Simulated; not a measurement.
AgIO3: O-17 NMR of the central transition

Cell: a computed structure from the Materials Project (it need not be an observed phase), atoms as given.

```cif
data_AgIO3
_symmetry_space_group_name_H-M 'Pnma'
_symmetry_Int_Tables_number 62
_cell_length_a 6.6458
_cell_length_b 8.4451
_cell_length_c 5.9151
_cell_angle_alpha 90.000
_cell_angle_beta 90.000
_cell_angle_gamma 90.000
loop_
_atom_site_label
_atom_site_type_symbol
_atom_site_symmetry_multiplicity
_atom_site_Wyckoff_symbol
_atom_site_fract_x
_atom_site_fract_y
_atom_site_fract_z
Ag Ag 4 b 0.5000 0.0000 0.0000
I I 4 c 0.0182 0.2500 0.0121
O9 O 8 d 0.1667 0.0855 0.1329
O11 O 4 c 0.3983 0.7500 0.2150
```

One atom of each set is listed.

Level of theory: DFT, PBE, plane waves and PAW, scalar-relativistic, 420 eV cutoff, Γ-centred 3×3×4 k-points, Fermi–Dirac smearing 0.02 eV.

O-17 has I = 5/2 and Q = -25.58 mb (Pyykkö 2018); at 28.2 T its Larmor frequency is ν₀ = 162.8 MHz. Only the quadrupole interaction is simulated: positions count from each site's isotropic chemical shift, and J coupling is left out, as are shift anisotropy and dipolar coupling, which fast spinning averages.

**Question.** What does the O-17 spectrum (fast magic-angle spinning) show for each site?

**Answer.** 

```json
{"site": "O9", "first shell": "1 I at 1.85 Å; also 2 Ag at 2.46–2.54 Å", "C_Q (MHz)": "-8.49", "η": "0.35", "P_Q (MHz)": "8.66", "δ_QIS (ppm)": "-17.0", "breadth (kHz)": "6.37"}
{"site": "O11", "first shell": "1 I at 1.84 Å; also 2 Ag at 2.56 Å", "C_Q (MHz)": "-8.74", "η": "0.31", "P_Q (MHz)": "8.88", "δ_QIS (ppm)": "-17.9", "breadth (kHz)": "6.68"}
```

δ_QIS = −(ν_Q²/30ν₀²)[I(I+1) − 3/4](1 + η²/3) × 10⁶ ppm with ν_Q = 3|C_Q|/[2I(2I−1)]; it falls as 1/B₀² in ppm, and the breadth as 1/B₀ in kHz.

At O9 and O11 V_zz points along its bond to I (within 3°) in each case.

Without spin–orbit coupling the gradients at and beside I can be off by some per cent, at some sites by more.

The run behind this (20 atoms in its input) took 50 s on one thread of Arm Neoverse V2. The command was `dft run input.yaml --threads 1 --pin off --max-ram 2560MiB --backend cpu --events-out ev --progress --plain --runs-dir out`. The host was shared, so the time is rough. The program was a development build.
